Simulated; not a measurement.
# Te2Pt (Moncheite) (P-3m1): equation of state

Aim: energy against volume of Te2Pt (Moncheite) in PBE, for its equilibrium volume and stiffness.

Program: an electronic-structure code. These are calculated values, not measurements. Logs are shortened: lines on timing, memory, paths and dates and some standing lists are left out, and cuts for length are marked.

### Step 1. The structure

It takes space group P-3m1 (No. 164, trigonal). Conventional cell: a = 4.010 Å, b = 4.010 Å, c = 5.201 Å, α = 90.00°, β = 90.00°, γ = 120.00°. Around Pt (site symmetry -3m) lie 6 Te at 2.66 Å. Te (site symmetry 3m) has 3 Pt at 2.66 Å as nearest neighbours.

### Step 2. Equation of state, PBE

Potentials or basis: all-electron LAPW, scalar-relativistic.

No new run: the results of the series are fitted here.

Results:

| Quantity | Value |
| --- | --- |
| Equilibrium volume | 26.09 Å³/atom (rough: see the caveat) |
| Bulk modulus at fixed shape and positions | 93 GPa (rough) |

Energy against volume, from the lowest point:
| volume (Å³/atom) | energy (meV/atom) |
| --- | --- |
| 22.694 | 164.81 |
| 23.177 | 115.49 |
| 23.660 | 76.21 |
| 24.143 | 45.92 |
| 24.626 | 23.67 |
| 25.108 | 8.61 |
| 25.591 | 0.00 |

Caveat: the minimum lies near or beyond the end of the volumes run; the cell was scaled at fixed shape and fractional positions, which overstates the stiffness of a crystal with free parameters, most of all of layers and chains.

A run of the PBE equation of state behind this (3 atoms in its input) took 2.8 min of wall time on 2 threads of AMD EPYC 7R43 (Zen 3). The host was shared, so the time is rough. The program was a development build.
